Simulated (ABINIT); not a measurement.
# HfN (Fm-3m) in ABINIT: notebook, part 2 of 2

ABINIT 10.8.3 (patched build).

**3. Band structure, SOGGA, spin-orbit coupling, no magnetisation**

Contents of run.abi:

```
# Datasets: ground state, then fixed potential
ndtset 2

# Pseudopotentials
pp_dirpath "./"
pseudos "Hf.GGA_PBE-JTH.xml, N.GGA_PBE-JTH.xml"

# Structure
acell 6.0291065658 6.0291065658 6.0291065658
rprim
     0.0000000000     0.7071067812     0.7071067812
     0.7071067812     0.0000000000     0.7071067812
     0.7071067812     0.7071067812     0.0000000000
ntypat 2
znucl 72 7
natom 2
typat 1 2
xred
     0.0000000000     0.0000000000     0.0000000000
     0.5000000000     0.5000000000     0.5000000000

# Plane-wave basis
ecut 26.0
pawecutdg 48.0

# Exchange and correlation
ixc -150130

# Bands and occupations
occopt 3
tsmear 0.00183747

# Spin
nspinor 2
nspden 1
pawspnorb 1

# SCF cycle
nstep 100

# Output
iomode 3
prtwf 0
prteig 0
prtebands 0
enunit 1
prtden1 1

# Dataset 1
kptopt1 4
ngkpt1 10 10 10
nshiftk1 1
shiftk1 0.0 0.0 0.0
nband1 26
tolvrs1 1.0e-9

# Dataset 2: bands along G-X-W-K-G-L-U-W-L-K
iscf2 -2
getden2 1
nband2 38
nbdbuf2 8
tolwfr2 1.0e-11
kptopt2 -9
ndivsm2 5
prteig2 1
kptbounds2
     0.0000000000     0.0000000000     0.0000000000
     0.5000000000     0.0000000000     0.5000000000
     0.5000000000     0.2500000000     0.7500000000
     0.3750000000     0.3750000000     0.7500000000
     0.0000000000     0.0000000000     0.0000000000
     0.5000000000     0.5000000000     0.5000000000
     0.6250000000     0.2500000000     0.6250000000
     0.5000000000     0.2500000000     0.7500000000
     0.5000000000     0.5000000000     0.5000000000
     0.3750000000     0.3750000000     0.7500000000
```

Potentials or basis: JTH PAW PBE v2.0.

Run with:

```sh
$ abinit run.abi > log 2>&1
```

run.abo:

```text
.Version 10.8.3 of ABINIT
 DATASET    1 : space group F4 3 2 (#209); Bravais cF (face-center cubic)
================================================================================
 Values of the parameters that define the memory need for DATASET  1.
     intxc =       0    ionmov =       0      iscf =      17    lmnmax =      18
     lnmax =       6     mgfft =      30  mpssoang =       3    mqgrid =    3001
     natom =       2  nloc_mem =       2    nspden =       1   nspinor =       2
    nsppol =       1      nsym =      24    n1xccc =       1    ntypat =       2
    occopt =       3   xclevel =       2
       mpw =         994          nfft =       27000          nkpt =          55
 PAW method is used; the additional fine FFT grid is defined by:
   mgfftf=        40    nfftf =     64000
================================================================================
================================================================================

 DATASET    2 : space group F4 3 2 (#209); Bravais cF (face-center cubic)
================================================================================
 Values of the parameters that define the memory need for DATASET  2.
     intxc =       0    ionmov =       0      iscf =      -2    lmnmax =      18
     lnmax =       6     mgfft =      30  mpssoang =       3    mqgrid =    3001
     natom =       2  nloc_mem =       2    nspden =       1   nspinor =       2
    nsppol =       1      nsym =      24    n1xccc =       1    ntypat =       2
    occopt =       3   xclevel =       2
       mpw =         998          nfft =       27000          nkpt =          87
 PAW method is used; the additional fine FFT grid is defined by:
   mgfftf=        40    nfftf =     64000
================================================================================
================================================================================

[... 1486 lines left out ...]
    2      2.25599999852183     2.25599999852183     2.25599999852183
 length scales=  6.029106565800  6.029106565800  6.029106565800 bohr
              =  3.190465794563  3.190465794563  3.190465794563 angstroms
 Eigenvalues (   eV  ) for nkpt=  87  k points:
 kpt#   1, nband= 38, wtk=  1.00000, kpt=  0.0000  0.0000  0.0000 (reduced coord)
 -60.29240  -60.29240  -33.51758  -33.51758  -26.43980  -26.43980  -26.43980  -26.43980
 -15.18065  -15.18065   -0.80634   -0.80634   -0.61836   -0.61836   -0.61836   -0.61836
   1.80166    1.80166    1.80166    1.80166    2.09582    2.09582    4.06590    4.06590
   4.28945    4.28945    4.28945    4.28945   11.75074   11.75074   26.75811   26.75903
  26.76026   26.77784   27.25205   27.26456   27.28104   27.43120
 kpt#   2, nband= 38, wtk=  1.00000, kpt=  0.0357  0.0000  0.0357 (reduced coord)
 -60.29136  -60.29136  -33.52174  -33.52174  -26.45362  -26.45362  -26.44493  -26.44493
 -15.13894  -15.13894   -0.99241   -0.99241   -0.77965   -0.77965   -0.67832   -0.67832
   1.77405    1.77405    1.93585    1.93585    2.17945    2.17945    4.14001    4.14001
   4.31109    4.31109    4.58866    4.58866   11.88919   11.88919   25.77646   25.77672
  26.36735   26.36770   27.01077   27.01486   27.71932   27.73153
 kpt#   3, nband= 38, wtk=  1.00000, kpt=  0.0714  0.0000  0.0714 (reduced coord)
 -60.28827  -60.28827  -33.53397  -33.53397  -26.49361  -26.49361  -26.45996  -26.45996
 -15.01836  -15.01836   -1.62453   -1.62453   -0.96946   -0.96946   -0.82486   -0.82486
   1.60201    1.60201    2.29380    2.29380    2.49658    2.49658    4.24350    4.24350
   4.37613    4.37613    5.42490    5.42490   12.29070   12.29070   24.50568   24.50568
[... 491 lines left out ...]
   9.85170    9.85170   11.79793   11.79793   13.16748   13.16748   15.62662   15.62662
  17.85820   17.85820   22.80131   22.80169   23.39194   23.39628
 kpt#  86, nband= 38, wtk=  1.00000, kpt=  0.3889  0.3889  0.7222 (reduced coord)
 -60.21152  -60.21152  -33.82042  -33.82042  -27.22792  -27.22792  -26.87583  -26.87583
 -13.34522  -13.34522   -4.43749   -4.43749   -3.27568   -3.27568   -2.77947   -2.77947
   1.86168    1.86168    5.92848    5.92848    6.59660    6.59660    8.39121    8.39121
   9.46766    9.46766   11.54618   11.54618   13.48348   13.48348   15.56402   15.56402
  18.35444   18.35444   22.21541   22.21546   23.25686   23.25707
 kpt#  87, nband= 38, wtk=  1.00000, kpt=  0.3750  0.3750  0.7500 (reduced coord)
 -60.21025  -60.21025  -33.82398  -33.82398  -27.22494  -27.22494  -26.89025  -26.89025
 -13.46405  -13.46405   -4.13500   -4.13500   -3.22303   -3.22303   -2.59372   -2.59372
   1.40407    1.40407    6.17435    6.17435    6.81062    6.81062    8.44992    8.44992
   9.04820    9.04820   11.23301   11.23301   13.35976   13.35976   15.90835   15.90835
  18.56492   18.56492   22.02342   22.02342   23.21020   23.21047

== END DATASET(S) ==============================================================
================================================================================

 -outvars: echo values of variables after computation  --------
            acell      6.0291065658E+00  6.0291065658E+00  6.0291065658E+00 Bohr
           etotal1    -6.0174351980E+01
            fcart1    -0.0000000000E+00 -0.0000000000E+00 -0.0000000000E+00
                      -0.0000000000E+00 -0.0000000000E+00 -0.0000000000E+00
            rprim      0.0000000000E+00  7.0710678120E-01  7.0710678120E-01
                       7.0710678120E-01  0.0000000000E+00  7.0710678120E-01
                       7.0710678120E-01  7.0710678120E-01  0.0000000000E+00
           strten1     1.6346334463E-04  1.6346334463E-04  1.6346334463E-04
                       0.0000000000E+00  0.0000000000E+00  0.0000000000E+00
           xangst      0.0000000000E+00  0.0000000000E+00  0.0000000000E+00
                       2.2559999985E+00  2.2559999985E+00  2.2559999985E+00
             xred      0.0000000000E+00  0.0000000000E+00  0.0000000000E+00
                       5.0000000000E-01  5.0000000000E-01  5.0000000000E-01
 Calculation completed.
```

Hardware: 1 thread of Arm Neoverse V1, shared host.

What came out:

- Free energy: -1637.4275 eV
- Pressure: -4.8 GPa
- Band gap on the k mesh: none (metal or under the smearing width)
- Valence electrons inside the program's atomic spheres: Hf 9.69; N 2.55

Levels at the corners of the path, in eV from the Fermi level:
| point | band 12 | band 13 | band 14 | band 15 | band 16 | band 17 | band 18 | band 19 | band 20 | band 21 |
| --- | --- | --- | --- | --- | --- | --- | --- | --- | --- | --- |
| Γ | -3.12 | -2.93 | -2.93 | -2.93 | -2.93 | -0.51 | -0.51 | -0.51 | -0.51 | -0.22 |
| X | -5.50 | -3.93 | -3.93 | -3.77 | -3.77 | -3.47 | -3.47 | 4.10 | 4.10 | 5.23 |
| W | -6.20 | -5.77 | -5.77 | -5.21 | -5.21 | 1.04 | 1.04 | 1.17 | 1.17 | 5.33 |
| K | -6.45 | -5.54 | -5.54 | -4.91 | -4.91 | -0.91 | -0.91 | 3.86 | 3.86 | 4.50 |
| Γ | -3.12 | -2.93 | -2.93 | -2.93 | -2.93 | -0.51 | -0.51 | -0.51 | -0.51 | -0.22 |
| L | -8.99 | -6.25 | -6.25 | -6.19 | -6.19 | 3.25 | 3.25 | 3.65 | 3.65 | 3.88 |
| U | -6.45 | -5.54 | -5.54 | -4.91 | -4.91 | -0.91 | -0.91 | 3.86 | 3.86 | 4.50 |
| W | -6.20 | -5.77 | -5.77 | -5.21 | -5.21 | 1.04 | 1.04 | 1.17 | 1.17 | 5.33 |
| L | -8.99 | -6.25 | -6.25 | -6.19 | -6.19 | 3.25 | 3.25 | 3.65 | 3.65 | 3.88 |
| K | -6.45 | -5.54 | -5.54 | -4.91 | -4.91 | -0.91 | -0.91 | 3.86 | 3.86 | 4.50 |

Caveat: the PAW data sets were made with another functional, which shifts forces and pressure a little.
